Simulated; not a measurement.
**Varying the input for BaZn**

All trials start from this input:

```yaml
crystal:
  lattice:
    - [4.07851334, 0.0, 0.0]
    - [0.0, 4.07851334, 0.0]
    - [0.0, 0.0, 4.07851334]
  atoms:
    - { symbol: Ba, position: [0.0, 0.0, 0.0] }
    - { symbol: Zn, position: [0.5, 0.5, 0.5] }
basis:
  ecutwfc: 420
kpoints:
  mp_grid: { grid: [4, 4, 4] }
hamiltonian:
  xc: pbe
scf:
  occupations: { method: gaussian, width: 0.1 }
output:
  forces: true
  stress: true
  eigenvalues: true
```

Command:

```bash
dft run input.yaml --threads 1 --pin off --max-ram 1331MiB --backend cpu --events-out ev --progress --plain --runs-dir out
```

The run converges in 8 SCF iterations on 10 irreducible k-points: pressure -0.16 GPa, no gap.

The inputs are trials, many of them unsound on purpose. Their numbers show the effect of the settings and aren't properties of the material. Each trial's input is given as a difference from the reference's; energies are extrapolated to zero smearing where there is one, and pressure is positive in compression. Charged cells sit in a uniform background, and their pressures hang on that convention.

Trial 1:

```diff
 basis:
+  ecutrho_ratio: 4
 kpoints:
-  mp_grid: { grid: [4, 4, 4] }
+  mp_grid: { grid: [2, 2, 2], shift: [0.5, 0.5, 0] }
 hamiltonian:
-  xc: pbe
+  xc: lda
+  dispersion: d3bj
 scf:
-  occupations: { method: gaussian, width: 0.1 }
+  occupations: { method: tetrahedron }
+  n_extra_bands: 5
+  convergence: { dr2_threshold: "1e-5 eV" }
 output:
-  forces: true
+  forces: false
```

What happens?

The run converges in 39 SCF iterations on 2 irreducible k-points: pressure -2.67 GPa, no gap. It warns that the printed bands weren't solved further after the SCF; that the dispersion damping is borrowed from another functional; that the SCF threshold is loose for the stress; that the mesh lowers the symmetry; that forces and stress under tetrahedra may miss the energy's slope.

Trial 2:

```diff
 hamiltonian:
+  dispersion: vdw-df
 scf:
-  occupations: { method: gaussian, width: 0.1 }
+  occupations: { method: gaussian }
+  max_iter: 95
```

How does this run end?

The program refuses the input:

```text
Error: YAML parse error: error: line 15 column 15: hamiltonian.dispersion: `vdw-df` is not `none`, `rvv10`, `d3bj`, `d3bjatm`, `d4` or a map `{method: …, s8: …, a1: …, a2_bohr: …}` (numbers without units, a2 in bohr) or `{method: …, functional: …}`
```

Next try, with these keys changed back:

```diff
 hamiltonian:
-  dispersion: vdw-df
```

The run converges in 8 SCF iterations on 10 irreducible k-points: the reference's energy to 0.01 meV per atom, pressure -0.16 GPa, no gap.

Trial 3 (volume scaled):

```diff
 crystal:
   lattice:
-    - [4.07851334, 0.0, 0.0]
-    - [0.0, 4.07851334, 0.0]
-    - [0.0, 0.0, 4.07851334]
+    - [3.7655359475, 0.0, 0.0]
+    - [0.0, 3.7655359475, 0.0]
+    - [0.0, 0.0, 3.7655359475]
+  symmetry: { tolerance: 0.01 }
 basis:
-  ecutwfc: 420
+  ecutwfc: 550
 kpoints:
-  mp_grid: { grid: [4, 4, 4] }
+  mp_grid: { kspacing: 1.2 }
 scf:
+  lower_state_search: "off"
```

How does this run end?

The run converges in 7 SCF iterations on 4 irreducible k-points: energy 253 meV per atom below the reference, pressure 5.06 GPa, no gap.

Trial 4:

```diff
 basis:
-  ecutwfc: 420
+  ecutwfc: "10 Ha"
```

What happens?

The run converges in 7 SCF iterations on 10 irreducible k-points: energy 242 meV per atom above the reference, pressure -0.02 GPa, no gap. It warns that the cutoff lies under the recommended one, 420 eV for these potentials.

Trial 5:

```diff
 basis:
-  ecutwfc: 420
+  ecutwfc: 85.0
 hamiltonian:
-  xc: pbe
+  xc: mbj
+  pseudopotentials: { kind: nc }
 scf:
-  occupations: { method: gaussian, width: 0.1 }
+  occupations: { method: fermi_dirac, width: 0.21 }
+  max_iter: 100
```

What happens?

The program refuses the input:

```text
Error: YAML parse error: error: line 14 column 7: hamiltonian.xc: unknown variant `mbj`, expected one of `lda`, `lda-pw`, `pw92`, `pbe`, `pbesol`, `rpbe`, `revpbe`, `blyp`, `pbe0`, `revpbe0`, `b3lyp`, `b3lyp5`, `hse06`, `wpbeh`, `hiss`, `lc_wpbe`, `cam_b3lyp`, `hf`, `r2scan` …
```

Next try, with these keys changed back:

```diff
 hamiltonian:
-  xc: mbj
+  xc: pbe
```

The run converges in 11 SCF iterations on 10 irreducible k-points: pressure -57.21 GPa (unreliable at so low a cutoff), no gap, on another set of potentials (valence electrons Ba 10, Zn 20; in the reference Ba 10, Zn 12). It warns that the cutoff lies under the recommended one, 1143 eV for these potentials.

Trial 6:

```diff
+total_charge: 0.1
 basis:
-  ecutwfc: 420
+  ecutwfc: 310
 kpoints:
-  mp_grid: { grid: [4, 4, 4] }
+  mp_grid: { grid: [2, 2, 2] }
 hamiltonian:
+  hubbard: { sites: [{ species: Zn, l: d, u_eff: 2.3 }] }
 scf:
-  occupations: { method: gaussian, width: 0.1 }
+  occupations: { method: fermi_dirac, width: 0.0074 }
+  n_extra_bands: 20
+  max_iter: 30
+  convergence: { dr2_threshold: "1e-11 eV" }
```

What does the program give?

The run converges in 10 SCF iterations on 4 irreducible k-points: pressure -1.46 GPa (with the neutralising background of the charged cell), no gap. It warns that the cutoff lies under the recommended one, 420 eV for these potentials; that the count of filled bands differs between k-points. Under a U the state reached may not be the lowest.

Trial 7:

```diff
 output:
+  optics: { e_range: [0, 10], sigma: 0.2 }
```

How does this run end?

The run converges in 10 SCF iterations on 10 irreducible k-points: the reference's energy to 0.01 meV per atom, pressure -0.16 GPa, no gap. It warns that optics were asked on partly filled bands.

Trial 8:

```diff
 basis:
-  ecutwfc: 420
+  ecutwfc: 430
 kpoints:
-  mp_grid: { grid: [4, 4, 4] }
+  mp_grid: { grid: [2, 1, 3], shift: [0.25, 0.25, 0.25] }
 hamiltonian:
-  xc: pbe
+  xc: rpbe
+  hubbard: { sites: [{ species: Zn, l: d, u: 5.3, j: 0.95 }] }
 scf:
-  occupations: { method: gaussian, width: 0.1 }
+  occupations: { method: gaussian, width: "0.005 Ry" }
```

What happens?

The run converges in 9 SCF iterations on 6 irreducible k-points: pressure 1.74 GPa, no gap. It warns that the count of filled bands differs between k-points; that the mesh lowers the symmetry.

Trial 9:

```diff
-basis:
-  ecutwfc: 420
+basis: {}
 hamiltonian:
-  xc: pbe
+  xc: lda
+  hubbard:
+    sites: [{ species: Zn, l: d, u: 7.0, j: 1.0 }]
+    projectors: atomic
```

How does this run end?

The run converges in 8 SCF iterations on 10 irreducible k-points: pressure -2.88 GPa, no gap. It warns that the count of filled bands differs between k-points.

Trial 10:

```diff
 basis:
+  ecutrho_ratio: 3
 hamiltonian:
+  hubbard: { sites: [{ species: Zn, l: d, u_eff: 3.3 }], projectors: atomic }
```

What happens?

The run converges in 9 SCF iterations on 10 irreducible k-points: pressure -0.09 GPa, no gap. It warns that the density cutoff lies under the recommended one; that the count of filled bands differs between k-points.

Trial 11:

```diff
+total_charge: 0.5
 kpoints:
-  mp_grid: { grid: [4, 4, 4] }
+  mp_grid: { kspacing: 0.49 }
 hamiltonian:
-  xc: pbe
+  xc: pbesol
 scf:
-  occupations: { method: gaussian, width: 0.1 }
+  occupations: { method: methfessel_paxton, width: "0.01 Ry" }
+  convergence: { dr2_threshold: "1e-9 eV" }
+accuracy: high
```

How does this run end?

The run converges in 10 SCF iterations on 10 irreducible k-points: pressure 3.59 GPa (with the neutralising background of the charged cell), no gap. It warns that the SCF threshold is loose for the stress.

Trial 12:

```diff
 basis:
-  ecutwfc: 420
+  ecutwfc: 290
 kpoints:
-  mp_grid: { grid: [4, 4, 4] }
+  mp_grid: { grid: [2, 2, 2] }
 hamiltonian:
+  dispersion: none
 scf:
+  mixing: { algorithm: broyden, beta: 0.69 }
+  initial_density: { chi_scale: 0, normalization: atom }
+  algorithm: density_mixing
+  max_iter: 74
```

What does the program give?

The run converges in 9 SCF iterations on 4 irreducible k-points: pressure -1.87 GPa, no gap. It warns that the cutoff lies under the recommended one, 420 eV for these potentials.

Wall-clock times with 2 atoms in the input, where recorded: PBE single point (7 runs), 0.97 to 31 s each; LDA+U single point, 3.4 s; LDA+D3(BJ) single point, 3.8 s; PBE+U single point (2 runs), 3.7 to 4.1 s each; PBEsol single point, 4 s; RPBE+U single point, 4.8 s. They ran on one thread (processor not recorded). Each time covers all that its run computed. The program was a development build.
